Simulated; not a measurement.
LiH: the effect of functional

The system is LiH.

```
Li H
1.0
     0.00000    2.02308    2.02308
     2.02308    0.00000    2.02308
     2.02308    2.02308    0.00000
Li H
1 1
Direct
  0.00000 0.00000 0.00000
  0.50000 0.50000 0.50000
```

The cell isn't the ideal one: volume scaled by 0.98.

Alike in all runs:

```yaml
Program: an electronic-structure code
Task: single point
Potentials_or_basis: all-electron LAPW, scalar-relativistic
Basis_error_allowed: 0.001 eV/atom
k_mesh: 11 × 11 × 11
Occupations: fermi-dirac, width 0.05 eV
Spin: no spin polarisation
```

Question: One run gave: gap on the mesh 2.96 eV; pressure -1.7 GPa. Which functional did it use?
A. LDA
B. PBEsol
C. r2SCAN

Answer: B.

```tsv
functional	cutoff	gap on the mesh (eV)	pressure (GPa)
LDA	177 eV (chosen from the basis error)	2.84	-3.5
PBEsol	177 eV (chosen from the basis error)	2.96	-1.7
r2SCAN	178 eV (chosen from the basis error)	3.84	-1.0
```

Caveats: an odd mesh through Γ misses points on the zone boundary, where band edges often lie.

Runs at the PBE level aren't shown here.

Wall time of the runs with 2 atoms in the input: LDA single point, 1.6 s; PBEsol single point, 1.6 s; r2SCAN single point, 2.2 s. They ran on one thread of Arm Neoverse V1. Each time covers all that its run computed. The hosts were shared with other jobs. The program was a development build.
